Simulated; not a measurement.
## Si$_{2}$N$_{2}$O: from supercell energies to defect levels (Si vacancy)

These are results of DFT PBE, scalar-relativistic, plane waves, PAW, not measurements. Run with 420 eV cutoff, 2×2×2 k-mesh, shifted by half a step, Gaussian smearing of 0.01 eV, collinear spin.

Host crystal, relaxed:

```xyz
10
Lattice="4.4816 -2.7741 0.0000 4.4816 2.7741 0.0000 0.0000 0.0000 4.8966" Properties=species:S:1:pos:R:3 pbc="T T T"
Si    1.5863    0.8346    1.3493
Si    7.3770   -0.8346    3.7976
Si    7.3770    0.8346    1.3493
Si    1.5863   -0.8346    3.7976
N     1.9656    0.6855    3.0349
N     6.9977   -0.6855    0.5865
N     6.9977    0.6855    3.0349
N     1.9656   -0.6855    0.5865
O     4.4816   -1.6100    1.1033
O     4.4816    1.6100    3.5516
```

The Si vacancy was set at (0.027, 0.327, 0.276) of the host cell, in a supercell of 40 sites (487 Å³), relaxed at fixed cell in each charge q. The host's Kohn–Sham gap is 4.91 eV and its static dielectric constant 6.3 (mean). For each charge: the supercell's free energy over the neutral one with q electrons exchanged at the valence band top, F(q) − F(0) + qE_v; the image-charge term; and the term that aligns the potential far from the defect with the host's.

| q | F(q) − F(0) + qE_v (eV) | image charge (eV) | alignment (eV) |
| --- | --- | --- | --- |
| 0 | 0.000 | 0.000 | 0.000 |
| -1 | -0.153 | 0.403 | 0.541 |
| -2 | -0.023 | 1.612 | 0.861 |
| -3 | 0.329 | 3.628 | 0.926 |

Question: Add the terms and find the levels between neighbouring charges, ε(q/q′) = [A(q′) − A(q)]/(q − q′), with and without the two corrections.

Answer: A(q): 0.000 eV for 0, 0.791 eV for -1, 2.451 eV for -2, 4.882 eV for -3.
```json
{"level": "(0/-1)", "corrected (eV over E_v)": "0.79", "uncorrected (eV)": "-0.15"}
{"level": "(-1/-2)", "corrected (eV over E_v)": "1.66", "uncorrected (eV)": "0.13"}
{"level": "(-2/-3)", "corrected (eV over E_v)": "2.43", "uncorrected (eV)": "0.35"}
```

As a check, a point charge in a simple cubic cell of this volume has q²αe²/(2εL) = 0.412 q² eV (e² = 14.40 eV Å, α = 2.837, L = 7.87 Å); the shape of the real cell and the anisotropy of ε can change it somewhat. The term grows as q², so it pushes donor levels down and acceptor levels up.

Question: Which of these charges is lowest with the Fermi level at the valence band top, at mid-gap and at the conduction band bottom?

Answer: The line A(q) + qE_F that lies lowest gives the charge: 0 at E_F = 0.00 eV, -3 at E_F = 2.45 eV, -3 at E_F = 4.91 eV. Charges beyond those computed could lie lower near the band edges.

Question: The neutral defect forms at 12.62 eV with atoms taken from and returned to the elements. What are the formation energies at those three Fermi levels, and what share of sites would hold the defect at 1200 K with E_F at mid-gap, if the host still stood at that temperature?

Answer: E_f = E_f(0) + A(q) + qE_F = 12.62, 10.14, 2.78 eV. In the dilute limit the share is exp(−E_f/k_BT) = exp(−10.138/0.1034) = 2.6×10⁻⁴³, leaving out degeneracy and vibrational entropy. This is the Si-rich limit; a poorer supply of Si lowers E_f, in a binary host by up to its heat of formation per Si atom. The small cell and the narrow Kohn–Sham gap leave errors of tenths of an eV or more, which change the share by orders of magnitude.

Cost: 5 runs of about 80 core-minutes in all, on Arm Neoverse V1 (shared hosts).